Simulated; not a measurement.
Free-standing sheet of MgCl$_{2}$, cell area 11.380 Å²:

```xyz
3
Lattice="3.6250 0.0000 0.0000 -1.8125 3.1393 0.0000 0.0000 0.0000 31.5070" Properties=species:S:1:pos:R:3 pbc="T T F"
Cl    1.8125    1.0464   14.3711
Mg    0.0000    0.0000   15.7535
Cl    0.0000    2.0929   17.1359
```

All numbers below come from DFT PBE+D3(BJ), scalar-relativistic, plane waves, PAW. Cutoff 420 eV; k points 9×9×1 on the computed 3-atom cell (Γ-centred); Gaussian smearing, width 0.02 eV; no spin polarisation. The sheet is isolated along c (Coulomb cut-off).

In an external field along +c, atoms held, its energy changes by -4.739 meV a cell at +0.2 V/Å and by -4.739 meV at −0.2 V/Å.

(1) What dipole and polarisability along c does the sheet have?

(2) What thickness does that polarisability stand for?

(3) Predict the energy change at +0.35 V/Å.

## Answers

(1) ΔE = −pF − αF²/2. The odd part gives p = −[ΔE(+F) − ΔE(−F)]/(2F) = 0.0000 e·Å a cell (none within the accuracy). The even part gives α = −[ΔE(+F) + ΔE(−F)]/F² = 0.2369 e·Å²/V.

(2) α/(ε0·A) = 0.2369 × 180.95/11.380 = 3.77 Å. For a slab of thickness t and dielectric constant ε this equals t(1 − 1/ε), so it is the thickness over which the sheet would screen the field wholly.

(3) −p·0.35 − α·0.35²/2 = -14.51 meV; the calculation gives -14.52 meV, so the response is still linear.

The reference crystal is a form of MgCl2, which isn't its usual structure.

Wall time of the runs with 3 atoms in the input: PBE+D3(BJ) single point (3 runs), 14 s each; PBE+D3(BJ) cell relaxation (2 runs), 12 to 24 s each. They ran on one thread of Arm Neoverse V1 (where recorded). This isn't a like-for-like benchmark. Some hosts were shared with other jobs. The program was a development build.
